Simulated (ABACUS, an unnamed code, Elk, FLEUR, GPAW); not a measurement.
## TlI: 5 runs at one level of theory

```
CELL_PARAMETERS angstrom
4.19800 0.00000 0.00000
0.00000 4.19800 0.00000
0.00000 0.00000 4.19800
ATOMIC_POSITIONS crystal
Tl 0.00000 0.00000 0.00000
I 0.50000 0.50000 0.50000
```

Alike in all runs: task equation of state; functional PBEsol; k mesh 6 × 6 × 6; occupations fermi-dirac, width 0.05 eV; no spin polarisation; no spin-orbit coupling.

```json
{"program and potentials": "ABACUS, PseudoDojo NC SR 0.4.1 PBEsol standard, plane waves", "plane-wave cutoff (eV)": "966", "notes": "-", "equilibrium volume (Å³/atom)": "35.42", "bulk modulus (GPa)": "23.0"}
{"program and potentials": "GPAW, PAW data sets generated for this functional", "plane-wave cutoff (eV)": "600", "notes": "-", "equilibrium volume (Å³/atom)": "35.33", "bulk modulus (GPa)": "23.2"}
{"program and potentials": "Elk, all-electron APW+lo, large basis", "plane-wave cutoff (eV)": "-", "notes": "-", "equilibrium volume (Å³/atom)": "35.42", "bulk modulus (GPa)": "22.8"}
{"program and potentials": "FLEUR, all-electron, FLAPW", "plane-wave cutoff (eV)": "-", "notes": "-", "equilibrium volume (Å³/atom)": "35.43", "bulk modulus (GPa)": "22.9"}
{"program and potentials": "unnamed code, all-electron LAPW, scalar-relativistic", "plane-wave cutoff (eV)": "-", "notes": "-", "equilibrium volume (Å³/atom)": "35.42", "bulk modulus (GPa)": "23.0"}
```

The equilibrium volume spans 35.33 (GPAW, PAW data sets generated for this functional) to 35.43 Å³/atom (FLEUR, all-electron, FLAPW), with all-electron results at 35.42 to 35.43. The bulk modulus spans 22.8 (Elk, all-electron APW+lo, large basis) to 23.2 GPa (GPAW, PAW data sets generated for this functional), with all-electron results at 22.8 to 23.0.

The functional is the same throughout but for its coding, so the spread measures potentials, basis and numerics; runs on potential files found faulty are left out.

Wall-clock times with 2 atoms in the input, where recorded: PBEsol equation of state in the unnamed code, 61 s on one thread. The hosts were shared, and the unnamed code was a development build.
